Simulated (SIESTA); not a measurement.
## HfS2: relaxation of cell and atoms with LDA

Crystal: HfS2.

```
CELL_PARAMETERS angstrom
3.63966 0.00000 0.00000
-1.81983 3.15204 0.00000
0.00000 0.00000 6.05556
ATOMIC_POSITIONS crystal
Hf 0.00000 0.00000 0.00000
S 0.33333 0.66667 0.23605
S 0.66667 0.33333 0.76395
```

The cell is a database's computed one.

```yaml
Program: SIESTA 5.4.2
Task: relaxation of cell and atoms
Functional: LDA
Potentials_or_basis: PseudoDojo 0.4 standard (LDA files)
Basis: DZP (energy shift 0.002 Ry)
Grid_cutoff: 800 Ry
Energy_shift: 0.002 Ry
k_mesh: 8 × 8 × 5
Occupations: fermi-dirac, width 0.05 eV
Spin: no spin polarisation
force_tolerance: 0.01 eV/Å
```

```json
{"Relaxed volume": "20.29 Å³/atom", "Relaxed cell": "a = 3.547 Å, b = 3.547 Å, c = 5.589 Å, α = 90.00°, β = 90.00°, γ = 120.00°", "Space group after relaxing (to 0.05 Å)": "P-3m1 (No. 164)", "Energy gained by relaxing": "35.4 meV/atom", "Ionic steps": "12", "Pressure after relaxing": "0.0 GPa", "Band gap on the k mesh": "0.34 eV, indirect (least direct gap 1.41 eV)"}
```

Step by step:
```csv
step,energy change (eV),largest force (eV/Å),pressure (GPa),volume (Å³)
1,0.0000,0.0360,-3.89,69.47
2,-0.0130,0.0653,-3.10,68.92
3,-0.0403,0.4298,0.10,66.62
4,-0.0458,0.4145,0.31,66.23
5,-0.0650,0.1131,0.23,64.46
6,-0.0668,0.0480,-0.17,64.49
7,-0.0716,0.0824,-1.04,64.41
8,-0.0790,0.2039,-1.79,63.91
9,-0.0920,0.3445,-2.38,62.36
10,-0.0998,0.2790,-1.75,61.43
11,-0.1060,0.0365,-0.28,60.93
12,-0.1062,0.0013,0.00,60.88
```

Final structure:
```
Hf S
1.0
     3.54667    0.00000    0.00000
    -1.77334    3.07151    0.00000
     0.00000    0.00000    5.58891
Hf S
1 2
Cartesian
  0.0000 0.0000 0.0000
  0.0000 2.0477 1.4612
  1.7733 1.0238 4.1277
```

It took 9 min on 1 thread of Arm Neoverse V1, on a shared host, peak memory 0.37 GiB.

Caveat: semicore shells carry a single zeta, which can move pressures by several GPa and volumes by a few percent; spin-orbit coupling is left out, which moves the levels of the heavy elements; an odd mesh through Γ misses points on the zone boundary, where band edges often lie; the basis of atomic orbitals isn't converged, which shifts pressures, moduli and gaps.
